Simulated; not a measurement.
TiPd: the change of energy less free atoms and pressure with volume scale

Periodic Kohn-Sham DFT of a crystal at fixed atoms, scaled to volume_scale times the given cell; pressure positive in compression, energy less spherical unpolarised free atoms, largest_vzz the field gradient of largest size among the nuclei. The results are calculated, by an electronic-structure code.

The cell before it is scaled or strained (space group Pm-3m, No. 221):
```
cell vectors (Å)
   3.1800     0.0000     0.0000
   0.0000     3.1800     0.0000
   0.0000     0.0000     3.1800
atoms (fractions of the cell vectors)
Ti  0.50000  0.50000  0.50000
Pd  0.00000  0.00000  0.00000
```

Settings of every row: method all-electron LAPW; functional PBE; relativity scalar; k mesh 13x13x13; filling fermi-dirac; smearing width 0.08 eV; basis error target 0.5 meV/atom; nucleus gaussian.

Atom start moment: 0 on all atoms.

```csv
row,volume scale,V (Å³/atom),energy less free atoms (eV/atom),pressure (GPa)
1,0.96,15.436,-5.686,6.236
2,0.98,15.757,?,?
3,1,16.079,-5.6971,-0.466
4,1.02,16.4,-5.6933,-3.295
5,1.04,16.722,-5.6841,-5.825
```

Question: what energy less free atoms and pressure should row 2 give?

Worked fit of energy less free atoms. Take u = (V_r/V)^(2/3) − 1 with V_r = 16.239 Å³ an atom, which is twice the finite (Eulerian) strain; such expansions in the strain, on which the Birch-Murnaghan equation of state is built, carry the rest volume and the bulk modulus. The shown rows have u = 0.03439, 0.00662, -0.00656, -0.01935. Least squares give energy less free atoms = −5.69592 − 0.2873 × u + 16.74 × u² eV/atom; a straight line predicts inner rows, each left out in turn, worse (root mean square 0.0074 against 3.2e-05 eV/atom). All shown rows lie on it to the printed digit. Its lowest point lies at u = 0.0086, or V = 16.03 Å³ an atom, and the curvature there gives the bulk modulus at fixed shape and fractions, B = (4/9)(1 + u)² E″(u)/V = 151 GPa. The withheld row has u = 0.02029, so the fit gives −5.69592 − 0.2873 × (0.02029) + 16.74 × (0.02029)² = -5.6949 eV/atom.

The calculation gave -5.6949 eV/atom. The fit meets it to the printed digit.

Worked fit of pressure. Take u = (V_r/V)^(2/3) − 1 with V_r = 16.239 Å³ an atom, which is twice the finite (Eulerian) strain; such expansions in the strain, on which the Birch-Murnaghan equation of state is built, carry the rest volume and the bulk modulus. The shown rows have u = 0.03439, 0.00662, -0.00656, -0.01935. Least squares give pressure = −1.9152 + 214.642 × u + 650.79 × u² GPa; a straight line predicts inner rows, each left out in turn, worse (root mean square 0.29 against 0.00058 GPa). All shown rows lie on it to the printed digit. The pressure vanishes at u = 0.0087, or V = 16.03 Å³ an atom, and there the bulk modulus at fixed shape and fractions is B = −V dP/dV = (2/3)(1 + u) dP/du = 152 GPa. The withheld row has u = 0.02029, so the fit gives −1.9152 + 214.642 × (0.02029) + 650.79 × (0.02029)² = 2.708 GPa.

The calculation gave 2.7 GPa. The fit lies 0.008 GPa (0.066 % of the column's range) above it; its largest miss of a shown row is 0.000 GPa.

Run times: 5 timed runs behind this (inputs of 2 atoms) took 25 to 35 s of wall time each (median 26 s), on one thread of Arm Neoverse V2. Launch command: `dft run input.yaml --threads 1 --pin off --max-ram 2048MiB --backend cpu --events-out ev --progress --plain --runs-dir out`. The hosts were shared, so the times are rough. The program was a development build.
